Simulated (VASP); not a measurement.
# VH2 (Fm-3m) in VASP: equation of state, part 2 of 2

VASP 6.6.1.

## Step 5: Equation of state, PBE, collinear spin, ferromagnetic start, 6.62 Å³/atom (volume scaled by 1.02)

Contents of INCAR:

```
SYSTEM = VH2
PREC     = Accurate       ! precision mode
ENCUT    = 520            ! plane-wave cutoff, eV
EDIFF    = 1E-7           ! SCF threshold, eV
ISMEAR   = -1             ! smearing method
SIGMA    = 0.05           ! smearing width, eV
LREAL    = .FALSE.        ! projectors in reciprocal space
LASPH    = .TRUE.         ! aspherical terms in the spheres
NELM     = 150            ! most SCF steps
ALGO     = Normal         ! electronic algorithm
ISIF     = 2              ! what is computed and relaxed
LWAVE    = .FALSE.        ! write WAVECAR
LCHARG   = .FALSE.        ! write CHGCAR
ISPIN    = 2              ! spin polarisation
MAGMOM   = 2 0 0          ! initial moments
LORBIT   = 11             ! projections on sites
LMAXMIX  = 4              ! l up to which the mixer works
GGA      = PE             ! functional
NBANDS   = 18             ! bands
```

Contents of KPOINTS:

```
Automatic mesh
0
G
  11 11 11
  0 0 0
```

Contents of POSCAR:

```
VH2
1.0
    0.0000000000      2.1496427963      2.1496427963
    2.1496427963      0.0000000000      2.1496427963
    2.1496427963      2.1496427963      0.0000000000
V H
1 2
Direct
    0.0000000000      0.0000000000      0.0000000000
    0.7500000000      0.7500000000      0.7500000000
    0.2500000000      0.2500000000      0.2500000000
```

Potentials or basis: VASP PAW PBE potentials, release 64 (V_sv, H).

Launch:

```
> cat potpaw_PBE.64/V_sv/POTCAR potpaw_PBE.64/H/POTCAR > POTCAR
> mpirun -np 1 vasp_std > vasp.out
```

OUTCAR:

```text
SYSTEM = VH2
   PREC = Accurate
   ENCUT = 520
   EDIFF = 1E-7
   ISMEAR = -1
   LREAL = .FALSE.
   LASPH = .TRUE.
   NELM = 150
   ISIF = 2
   ISPIN = 2
   LORBIT = 11
   GGA = PE

 ion  position               nearest neighbor table
   1  0.000  0.000  0.000-   2 1.86   2 1.86   2 1.86   2 1.86   3 1.86   3 1.86   3 1.86   3 1.86

   2  0.750  0.750  0.750-   1 1.86   1 1.86   1 1.86   1 1.86
   3  0.250  0.250  0.250-   1 1.86   1 1.86   1 1.86   1 1.86

  LATTYP: Found a face centered cubic cell.
 ALAT       =     4.2992855926

  Lattice vectors:

 A1 = (   0.0000000000,   2.1496427963,   2.1496427963)
 A2 = (   2.1496427963,   0.0000000000,   2.1496427963)
 A3 = (   2.1496427963,   2.1496427963,   0.0000000000)

Analysis of symmetry for initial positions (statically):
=====================================================================
 Subroutine PRICEL returns:
 Original cell was already a primitive cell.

 Routine SETGRP: Setting up the symmetry group for a
 face centered cubic supercell.

 Subroutine GETGRP returns: Found 48 space group operations
 (whereof 48 operations were pure point group operations)
 out of a pool of 48 trial point group operations.

The static configuration has the point symmetry O_h .

Analysis of symmetry for dynamics (positions and initial velocities):
=====================================================================
 Subroutine PRICEL returns:
 Original cell was already a primitive cell.

 Routine SETGRP: Setting up the symmetry group for a
 face centered cubic supercell.

 Subroutine GETGRP returns: Found 48 space group operations
 (whereof 48 operations were pure point group operations)
 out of a pool of 48 trial point group operations.

The dynamic configuration has the point symmetry O_h .

Analysis of structural, dynamic, and magnetic symmetry:
=====================================================================
 Subroutine PRICEL returns:
 Original cell was already a primitive cell.

 Routine SETGRP: Setting up the symmetry group for a
 face centered cubic supercell.

[... 177 lines left out ...]

  energy without entropy =      -16.34833600  energy(sigma->0) =      -16.35477823

 E-fermi :   7.8572     XC(G=0): -12.0239

 val. band max:        7.8317746485   @ k =  -0.3636   0.2727   0.0909
 cond. band min:       7.8794346388   @ k =  -0.2727   0.2727   0.0909
 fundamental gap:      0.0476599903
 Fermi energy:         7.8572327175

 spin component 1

 k-point     1 :       0.0000    0.0000    0.0000
  band No.  band energies     occupation
      1     -56.7592      1.00000
      2     -30.4656      1.00000
      3     -30.4656      1.00000
      4     -30.4656      1.00000
      5      -3.3472      1.00000
      6       6.9363      1.00000
[... 829 lines left out ...]
     17      28.5905      0.00000
     18      32.6449      0.00000

 [... further k-points ...]

 spin component 2

 k-point     1 :       0.0000    0.0000    0.0000
  band No.  band energies     occupation
      1     -56.7588      1.00000
      2     -30.4652      1.00000
      3     -30.4652      1.00000
      4     -30.4652      1.00000
      5      -3.3471      1.00000
      6       6.9365      1.00000
[... 829 lines left out ...]
     17      28.5907      0.00000
     18      32.6450      0.00000

 [... further k-points ...]

------------------------ aborting loop because EDIFF is reached ----------------------------------------

  FORCE on cell =-STRESS in cart. coord.  units (eV):
  Direction    XX          YY          ZZ          XY          YZ          ZX
  --------------------------------------------------------------------------------------
  -------------------------------------------------------------------------------------
  Total       -1.1949343     -1.1949343     -1.1949343     -0.0000000      0.0000000      0.0000000
  in kB      -96.3664140    -96.3664140    -96.3664140     -0.0000000      0.0000000      0.0000000
  external PRESSURE =     -96.3664140 kB  Pullay stress =       0.0000000 kB

 VOLUME and BASIS-vectors are now :
 -----------------------------------------------------------------------------
  energy-cutoff  :      520.00
  volume of cell :       19.87
      direct lattice vectors                 reciprocal lattice vectors
     0.000000000  2.149642796  2.149642796    -0.232596783  0.232596783  0.232596783
     2.149642796  0.000000000  2.149642796     0.232596783 -0.232596783  0.232596783
     2.149642796  2.149642796  0.000000000     0.232596783  0.232596783 -0.232596783

 POSITION                                       TOTAL-FORCE (eV/Angst)
 -----------------------------------------------------------------------------------
      0.00000      0.00000      0.00000        -0.000000     -0.000000     -0.000000
      3.22446      3.22446      3.22446        -0.000000      0.000000     -0.000000
      1.07482      1.07482      1.07482         0.000000     -0.000000      0.000000
 -----------------------------------------------------------------------------------
    total drift:                               -0.000000      0.000000      0.000000

  FREE ENERGIE OF THE ION-ELECTRON SYSTEM (eV)
  ---------------------------------------------------
  free  energy   TOTEN  =       -16.3612204570 eV

  energy  without entropy=      -16.3483359977  energy(sigma->0) =      -16.35477823

 total charge

# of ion       s       p       d       tot
------------------------------------------
    1        2.202   6.203   3.131  11.537
    2        0.568   0.025   0.000   0.593
    3        0.568   0.025   0.000   0.593
--------------------------------------------------
tot          3.339   6.254   3.131  12.723

 magnetization (x)

# of ion       s       p       d       tot
------------------------------------------
    1        0.000   0.000   0.000   0.000
    2       -0.000   0.000   0.000  -0.000
    3       -0.000   0.000   0.000  -0.000
--------------------------------------------------
tot         -0.000   0.000   0.000   0.000
```

stdout:

```text
POSCAR found type information on POSCAR V H
 POSCAR found :  2 types and       3 ions
 scaLAPACK will be used
 LDA part: xc-table for (Slater+PW92), standard interpolation
 POSCAR, INCAR and KPOINTS ok, starting setup
 FFT: planning ... GRIDC
 FFT: planning ... GRID_SOFT
 FFT: planning ... GRID
 WAVECAR not read
 entering main loop
```

Wall time 26 s (1 thread of Intel Xeon Platinum 8559C (Emerald Rapids), shared host); peak memory 0.16 GiB.

What came out:

```
Free energy                                           : -16.3612 eV
Pressure                                              : -9.6 GPa
Band gap on the k mesh                                : none (metal or under the smearing width)
Net moment                                            : 0.00 μB per cell
Valence electrons inside the program's atomic spheres : V 11.54; H 0.59
```

## Step 6: Equation of state, PBE, collinear spin, ferromagnetic start, 6.75 Å³/atom (volume scaled by 1.04)

Contents of INCAR:

```
SYSTEM = VH2
ALGO = Normal ; EDIFF = 1E-7
ENCUT = 520 ; GGA = PE
ISIF = 2 ; ISMEAR = -1
ISPIN = 2 ; LASPH = .True.
LCHARG = .False. ; LMAXMIX = 4
LORBIT = 11 ; LREAL = .False.
LWAVE = .False. ; MAGMOM = 2 0 0
NBANDS = 18 ; NELM = 100
PREC = Accurate ; SIGMA = 0.05
```

Contents of KPOINTS:

```
k-points
0
Gamma
  11 11 11
  0 0 0
```

Contents of POSCAR:

```
VH2
1.0
    0.0000000000      2.1636019069      2.1636019069
    2.1636019069      0.0000000000      2.1636019069
    2.1636019069      2.1636019069      0.0000000000
V H
1 2
Direct
    0.0000000000      0.0000000000      0.0000000000
    0.7500000000      0.7500000000      0.7500000000
    0.2500000000      0.2500000000      0.2500000000
```

Potentials or basis: VASP PAW PBE potentials, release 64 (V_sv, H).

Launch:

```
> cat potpaw_PBE.64/V_sv/POTCAR potpaw_PBE.64/H/POTCAR > POTCAR
> mpirun -np 1 vasp_std > vasp.out
```

Wall time 34 s (1 thread of Intel Xeon Platinum 8559C (Emerald Rapids), shared host); peak memory 0.16 GiB.

It converged, with:

```
Free energy                                           : -16.3353 eV
Pressure                                              : -12.2 GPa
Band gap on the k mesh                                : none (metal or under the smearing width)
Net moment                                            : 0.00 μB per cell
Valence electrons inside the program's atomic spheres : V 11.51; H 0.59
```

## Step 7: Equation of state, PBE, collinear spin, ferromagnetic start, 6.88 Å³/atom (volume scaled by 1.06)

Contents of INCAR:

```
ALGO = Normal
EDIFF = 1E-7
ENCUT = 520
GGA = PE
ISIF = 2
ISMEAR = -1
ISPIN = 2
LASPH = True
LCHARG = False
LMAXMIX = 4
LORBIT = 11
LREAL = False
LWAVE = False
MAGMOM = 2 0 0
NBANDS = 18
NELM = 150
PREC = Accurate
SIGMA = 0.05
```

Contents of KPOINTS:

```
k-points
0
Gamma
  11 11 11
```

Contents of POSCAR:

```
VH2
1.0
    0.0000000000      2.1773831823      2.1773831823
    2.1773831823      0.0000000000      2.1773831823
    2.1773831823      2.1773831823      0.0000000000
V H
1 2
Direct
    0.0000000000      0.0000000000      0.0000000000
    0.7500000000      0.7500000000      0.7500000000
    0.2500000000      0.2500000000      0.2500000000
```

Launch:

```
> cat potpaw_PBE.64/V_sv/POTCAR potpaw_PBE.64/H/POTCAR > POTCAR
> mpirun -np 1 vasp_std > vasp.out
```

It took 37 s on 1 thread of Intel Xeon Platinum 8559C (Emerald Rapids), shared host; peak memory 0.16 GiB.

The run converged. Its results:

```
Free energy                                           : -16.3034 eV
Pressure                                              : -14.4 GPa
Band gap on the k mesh                                : none (metal or under the smearing width)
Net moment                                            : 0.00 μB per cell
Valence electrons inside the program's atomic spheres : V 11.48; H 0.58
```

## Step 8: Equation of state, PBE, collinear spin, ferromagnetic start

Potentials or basis: VASP PAW PBE potentials, release 64 (V_sv, H).

This step only gathers the single runs of the series.

What came out:

| Property | Result |
| --- | --- |
| Equilibrium volume | 6.23 Å³/atom |
| Bulk modulus | 175 GPa |
| Pressure derivative of the bulk modulus | 4.0 |

Energy against volume, from the lowest point:
| volume (Å³/atom) | energy (meV/atom) |
| --- | --- |
| 6.103 | 1.50 |
| 6.233 | 0.00 |
| 6.363 | 1.44 |
| 6.492 | 5.55 |
| 6.622 | 12.04 |
| 6.752 | 20.70 |
| 6.882 | 31.30 |
